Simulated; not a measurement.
Level of theory: DFT PBE, scalar-relativistic, plane waves, PAW. Settings: cutoff 420 eV, Γ-centred meshes spaced at most about 0.3 Å⁻¹, and about 0.25 Å⁻¹ or finer for metals (2π included), Gaussian smearing. No spin polarisation.

Each guess is relaxed in cell and atoms at zero pressure, on a coarse mesh first where it starts far from rest and then on a converged one. The steps can't lower the symmetry of the start, but it can rise. Energies are static (0 K, no zero-point motion).

Two unrelaxed guesses for GeSbTe₃:

A.

Space group P6/mmm (No. 191). a = 5.658 Å, b = 5.658 Å, c = 6.767 Å, α = 90.00°, β = 90.00°, γ = 120.00°
| atom | site | symmetry | x | y | z |
| --- | --- | --- | --- | --- | --- |
| Ge | 1b | 6/mmm | 0.0000 | 0.0000 | 0.5000 |
| Sb | 1a | 6/mmm | 0.0000 | 0.0000 | 0.0000 |
| Te | 3f | mmm | 0.5000 | 0.0000 | 0.0000 |

B.

Space group P4/mmm (No. 123). a = 4.868 Å, b = 4.868 Å, c = 6.807 Å, α = 90.00°, β = 90.00°, γ = 90.00°
| atom | site | symmetry | x | y | z |
| --- | --- | --- | --- | --- | --- |
| Ge | 1d | 4/mmm | 0.5000 | 0.5000 | 0.5000 |
| Sb | 1b | 4/mmm | 0.0000 | 0.0000 | 0.5000 |
| Te | 2e | mmm. | 0.0000 | 0.5000 | 0.5000 |
| Te | 1c | 4/mmm | 0.5000 | 0.5000 | 0.0000 |

Question: Where do they end, and which end is lower?

Answer: B ends lower, by 266 meV/atom. A: P6/mmm at 37.5 Å³/atom → P6/mmm at 39.6 Å³/atom; B: P4/mmm at 32.3 Å³/atom → P4/mmm at 38.8 Å³/atom. Counting all near atoms (for each partner element, those within 1.25 times its shortest distance or 1.15 times the sum of covalent radii, where it is the nearest in units of that sum or under 1.3; a slash parts the counts of unlike sites), the end of A has Ge 2, Sb 8, Te 6 and the end of B has Ge 6, Sb 4, Te 2/4. End of A. Conventional cell: a = 6.424 Å, c = 5.540 Å. Ge has 2 Sb at 2.77 Å; around Sb lie 2 Ge at 2.77 Å and 6 Te at 3.21 Å; around Te lie 2 Sb at 3.21 Å and 4 Te at 3.21 Å. End of B. Conventional cell: a = 5.918 Å, c = 5.543 Å. Around Ge lie 2 Te at 2.77 Å and 4 Te at 2.96 Å; around Sb lie 4 Te at 2.96 Å; around Te on a site of symmetry mmm lie 2 Ge at 2.96 Å and 2 Sb at 2.96 Å; 1 more site not described.

Ends held by symmetry can be saddle points. Neither end is the lowest form computed: that has Ge and Sb ordered on tetradymite sites, space group R3m (No. 160), is reached from a Materials Project cell and lies 0.38 eV/atom below the better end. Even the lowest of the cells shown lies +0.31 eV/atom against the elements. Spin–orbit coupling, which can matter for Sb and Te, is left out. In P6/mmm, P4/mmm an odd number of electrons in the primitive cell allows no gap without spin; a larger cell or a magnetic state could open one. Some candidate types were left out of the draw beforehand, so a known form may be missing.
